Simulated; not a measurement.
The cell is COD entry 1540314, as deposited and not checked against the literature; nothing was relaxed.

LiPd: DFT, PBE, PAW with the program's default frozen-core files, scalar-relativistic.

```yaml
crystal:
  lattice:
    - [2.7669990074, 0.0, 0.0]
    - [-1.3834995037, 2.3962914327, 0.0]
    - [0.0, 0.0, 4.149]
  atoms:
    - { symbol: Li, position: [0.6666666667, 0.3333333333, 0.0] }
    - { symbol: Pd, position: [0.0, 0.0, 0.5] }
kpoints:
  mp_grid: { grid: [14, 14, 8] }
  band_path:
    path:
      - [0.0, 0.0, 0.0]
      - [0.5, 0.0, 0.0]
      - [0.3333333333, 0.3333333333, 0.0]
      - [0.0, 0.0, 0.0]
      - [0.0, 0.0, 0.5]
      - [0.5, 0.0, 0.5]
      - [0.3333333333, 0.3333333333, 0.5]
      - [0.0, 0.0, 0.5]
      - [0.5, 0.0, 0.5]
    npoints: 8
scf:
  occupations: { method: fermi_dirac, width: 0.05 }
hamiltonian:
  xc: pbe
  pseudopotentials: { kind: paw }
output:
  forces: true
  stress: true
  eigenvalues: true
  efg: { contact_densities: true }
  populations: true
  bader: true
  dos: { projected: true, de: 0.2, e_range: [-14, 8] }
```

Output:

```
Pd: output.efg is read without spin–orbit coupling, which moves field gradients at and beside such atoms by some per cent and up to a factor of two; PAW files take it under magnetization.noncollinear and magnetization.spin_orbit
Engine: dft
Pseudopotentials: kind: paw
Pseudopotential: Li, paw, valence charge 3, recommended cutoff 420 eV (normal)
Pseudopotential: Pd, paw, valence charge 18, recommended cutoff 420 eV (normal)
Functional definition: PBE
  parameter kappa = 0.804
  parameter beta = 0.06672455060314922
  exchange = pbe_x(kappa = kappa, mu = beta*pi^2/3)
  correlation = pbe_c(beta = beta)
Crystal: 2 atoms, lattice volume = 27.510 Å³
Basis set: ecut = 420 eV, 565 PW (Γ), exchange–correlation on 40×40×60 points (8 copies of the dense FFT grid, shifted against one another)
Bands: 15, of which v1, the nominal top of the filled ones, is band 11 counted from 1 (10 counted from 0)
Symmetry: 12 space group operations
Space group: P-6m2 (ITA 187), of the structure as read, at distance tolerance 3.0e-5 Å
k-points: 120 of 1568 (time reversal used)
Non-local potential: Li, projectors of the file, l = 0: 3, l = 1: 2, l = 2: 1
Non-local potential: Pd, projectors of the file, l = 0: 2, l = 1: 2, l = 2: 2, l = 3: 1
PAW form: soft (Blöchl's): semilocal exchange-correlation on the pseudo side does not see the compensation charge
PAW one-centre angular grid: Li, 110 points (default); XC on 64 Gauss nodes
PAW one-centre angular grid: Pd, 590 points (default); XC on 64 Gauss nodes
Initial density: superposition of atomic densities (neutral atoms: chi_scale 0, normalization atom), corrected by the library's trained network
Initial wavefunctions: pseudopotential atomic-orbital guess
Functional: x = pbe(κ = 0.804, μ = 0.2195149727645171), c = pbe(β = 0.06672455060314922)
SCF iter   1: F=—  HF=-7178.420732 eV  |F-HF|=—  |Δ(HF+E_count)|=         —  Δρ=3.09e-3  dr2=2.39e-3  ethr=1.77e-3  ⟨swp⟩=5.7  Hψ=9792  notcnv=0
preconditioner: auto → none  [metal: Δε(μ)=0.006 eV  Ē_g=10.313 eV  σ=0.050 eV  W_gap=0.03  n_scr=2 (ndim 8)  ℏωp=23.5 eV  f_vac=0.000  D(μ)=0.37/eV (n_scr^D=2)  sad-step TF]
SCF iter   2: F=—  HF=-7178.420638 eV  |F-HF|=—  |Δ(HF+E_count)|=   9.37e-5  Δρ=1.72e-3  dr2=9.76e-4  ethr=1.14e-5  ⟨swp⟩=1.1  Hψ=2780  notcnv=0
SCF iter   3: F=—  HF=-7178.420572 eV  |F-HF|=—  |Δ(HF+E_count)|=   6.53e-5  Δρ=4.11e-4  dr2=6.34e-5  ethr=4.65e-6  ⟨swp⟩=1.0  Hψ=1768  notcnv=0
SCF iter   4: F=—  HF=-7178.420580 eV  |F-HF|=—  |Δ(HF+E_count)|=   7.48e-6  Δρ=9.03e-5  dr2=7.12e-7  ethr=3.02e-7  ⟨swp⟩=2.3  Hψ=2375  notcnv=0
iter 5 did not close the SCF: its close was put off for the readings that it lacked (scf_convergence_deferred on its scf_iter line)
SCF iter   5: F=-7178.420580 eV  HF=-7178.420580 eV  |F-HF|=3.35e-8  |Δ(HF+E_count)|=   4.41e-7  Δρ=1.69e-5  dr2=4.38e-8  ethr=3.39e-9  ⟨swp⟩=2.0  Hψ=2999  notcnv=0
SCF iter   6: F=-7178.420580 eV  HF=-7178.420580 eV  |F-HF|=1.81e-10  |Δ(HF+E_count)|=   9.29e-9  Δρ=2.13e-6  dr2=4.45e-10  ethr=2.09e-10  ⟨swp⟩=2.7  Hψ=6122  notcnv=0
SCF 1 converged in 6 iterations: F = -7178.420580 eV  dr2 = 4.45e-10
  greatest PAW one-centre occupation: 1.000 electrons in one spin orbital (limit 2), on the Li atom at site 0 (counted from 0), in its partial waves of l = 0
NSCF: frozen V_eff on 65 k-points
SCF converged after 6 iterations
Free energy (F): -7178.420580 eV
Harris-Foulkes:  -7178.420580 eV  (|F-HF|=1.81e-10)
Internal energy: -7178.417343 eV  (E = F + TS)
E sigma→0 (E₀):  -7178.418961 eV
Entropy (-TS):   -0.003238 eV (-1.619 meV/atom)
Fermi energy:    11.862514 eV
--- Per-component energies (eV) ---
  E_band       = -337.470402
  E_kinetic    = 538.329538
  E_local      = -2723.915898  (includes V_loc(G=0)·N_el)
  E_nonlocal   = 183.510586
  E_hartree    = 1117.064933
  E_xc         = -180.205998
  E_vxc        = -226.461345  (∫ρ·V_xc dr)
  E_paw        = -3771.666465  (= ΣΔE_a)
  E_vpaw       = -343.063701  (= ΣTr[D̂ρ^β])
  E_aug_tail   = 0.000228  (compensation charges beyond the density's cutoff)
  E_ewald      = -2341.534267
  E_smearing   = -0.003238  (= −TS)
  E_closure    = -0.000000  (closes the sum)
  Σ components = -7178.420580   (vs F -7178.420580, Δ=0.00e0)
--- Forces (eV/Å), atoms counted from 1 ---
  atom   1  Li     0.00000000    -0.00000000     0.00000000
  atom   2  Pd     0.00000000     0.00000000     0.00000000
  max |Σ_I F_I| component: 1.04e-17 eV/Å
--- Stress (GPa, compression-positive) ---
        2.803848       0.000000       0.000000
        0.000000       2.803848       0.000000
        0.000000       0.000000       1.441016
  P = ⅓ Tr σ = 2.3496 GPa (23.496 kbar)
--- PAW observables at the nuclei: V_zz in 10²¹ V/m², potentials from the cell's mean, atoms counted from 1 ---
  atom   1  Li V_zz =    -0.205811   η = 0.0000   by run symmetry: allowed
            electrostatic potential = -174.204850 V   contact ρ = 94.823553 e/Å³
  atom   2  Pd V_zz =    +9.826555   η = 0.0000   by run symmetry: allowed
            electrostatic potential = -7246.906777 V   contact ρ = 865669.105350 e/Å³
--- Band table (eV; the first three rows and the last of 120) ---
  k-point 0: bands = ["-72.2038", "-37.9227", "-37.7868", "-37.7868", "-33.7614", "5.9591", "7.9837", "9.3187", "9.3187", "10.8083", "10.8083", "13.0858", "19.4880", "28.3165", "28.3165"]
  k-point 1: bands = ["-72.2037", "-37.9233", "-37.7868", "-37.7868", "-33.7606", "6.0201", "8.0491", "9.3207", "9.3207", "10.8009", "10.8009", "12.6208", "20.1366", "28.3303", "28.3303"]
  k-point 2: bands = ["-72.2037", "-37.9249", "-37.7867", "-37.7867", "-33.7588", "6.1671", "8.2739", "9.3256", "9.3256", "10.7830", "10.7830", "11.6021", "21.6981", "28.3290", "28.3290"]
  k-point 119: bands = ["-72.1658", "-38.0164", "-37.9717", "-37.8800", "-33.7181", "8.4993", "8.7757", "9.0513", "9.4608", "10.2427", "14.7429", "17.5026", "17.5503", "18.8550", "20.2068"]
--- Löwdin populations: 2 sites ---
  site symbol       q [e]
     0     Li      2.9242
     1     Pd     17.5828
  spilling = 0.023477 (of n_electrons = 21.000000)
--- Bader charges: 2 sites ---
  site symbol  charge [e]  shift [e]
     0     Li      0.8295     0.0008
     1     Pd     -0.8295     0.0008
  estimated error of the sums over rays = 7.9e-5 e
```

populations.tsv:

```
# site	symbol	l	j	q
# orbitals = lowdin
# n_electrons = 21.000000
# spilling = 0.023477
0	Li	0_1S	-	1.970077
0	Li	0_2S	-	0.954159
1	Pd	0_4S	-	1.995838
1	Pd	1_4P	-	5.996454
1	Pd	2_4D	-	9.590458
```

bader_charges.tsv:

```
# site	symbol	x_ang	y_ang	z_ang	partial_charge_e	electrons	volume_ang3	relative_density_drop	shared_charge_e	partial_wave_shift_e
# quadrature_error_electrons = 7.9e-5
0	Li	1.3835	0.7988	0.0000	0.82953	2.17047	3.49	-	0.82953	0.00084
1	Pd	0.0000	0.0000	2.0745	-0.82953	46.82953	24.02	-	-0.82953	0.00084
```

Spin polarisation is left out, and whether a magnetic state lies lower isn't shown here.

Cost: the run behind this (2 atoms in its input) took 26 s (wall time) on one thread (processor not recorded). The program was a development build.
